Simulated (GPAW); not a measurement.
NiO:

```
Ni O
1.0
     0.00000    2.08590    2.08590
     2.08590    0.00000    2.08590
     2.08590    2.08590    0.00000
Ni O
1 1
Direct
  0.00000 0.00000 0.00000
  0.50000 0.50000 0.50000
```

- Program: GPAW 26.7.0
- Task: relaxation of cell and atoms
- Functional: RPBE
- Dispersion: D4
- Potentials or basis: the program's PAW data sets (release 1.2.1) made for this functional
- Cutoff: 800 eV
- Basis: pw
- k mesh: 11 × 11 × 11
- Occupations: fermi-dirac, width 0.05 eV
- Spin: collinear spin, ferromagnetic start
- Starting moments: [1.0, 0.0] μB

At the start: pressure 8.1 GPa; volume 9.08 Å³/atom.

Task: How do energy, volume and symmetry change on relaxing?

Result: Over 17 steps the energy falls by 86.4 meV/atom and the volume is 9.45 Å³/atom (+4.1 %); space group Fm-3m (No. 225, to 0.05 Å); moment 1.88 μB per cell.

Step by step:
| step | energy change (eV) | largest force (eV/Å) | pressure (GPa) | volume (Å³) |
| --- | --- | --- | --- | --- |
| 1 | 0.0000 | 0.0000 | 8.08 | 18.15 |
| 2 | -0.0060 | 0.0000 | 6.63 | 18.28 |
| 3 | -0.0142 | 0.0000 | 4.46 | 18.51 |
| 4 | -0.1684 | 0.0000 | 26.16 | 18.81 |
| 5 | -0.1584 | 0.0000 | -6.57 | 19.57 |
| 6 | -0.1595 | 0.0000 | -6.34 | 19.54 |
| 7 | -0.1616 | 0.0000 | -5.88 | 19.48 |
| 8 | -0.1643 | 0.0000 | -5.21 | 19.40 |
| 9 | -0.1673 | 0.0000 | -4.33 | 19.29 |
| 10 | -0.1700 | 0.0000 | -3.28 | 19.17 |
| 11 | -0.1720 | 0.0000 | -2.06 | 19.03 |
| 12 | -0.1727 | 0.0000 | 1.19 | 18.89 |
| 13 | -0.1727 | 0.0000 | 1.09 | 18.89 |
| 14 | -0.1727 | 0.0000 | 0.92 | 18.89 |
| 15 | -0.1728 | 0.0000 | 0.69 | 18.89 |
| 16 | -0.1728 | 0.0000 | 0.45 | 18.90 |
| 17 | -0.1728 | 0.0000 | 0.22 | 18.90 |

Final structure:
```
Ni O
1.0
     0.00019    2.11438    2.11438
     2.11438    0.00019    2.11438
     2.11438    2.11438    0.00019
Ni O
1 1
Direct
  0.00000 0.00000 0.00000
  0.50000 0.50000 0.50000
```

Caveat: each step starts from the last one's moments, so a moment once lost doesn't come back; the stock nickel data set gives pressures a few GPa off other programs; the real-space grid changes only in steps as the cell moves; a cell with one magnetic atom can't hold antiferromagnetic order, which such compounds often take; pairwise dispersion overbinds metals, which lowers pressure and volume.

Timing: the RPBE+D4 cell relaxation behind this (2 atoms in its input) took 26 min on one thread of Arm Neoverse V1. The host was shared, so the time is rough.
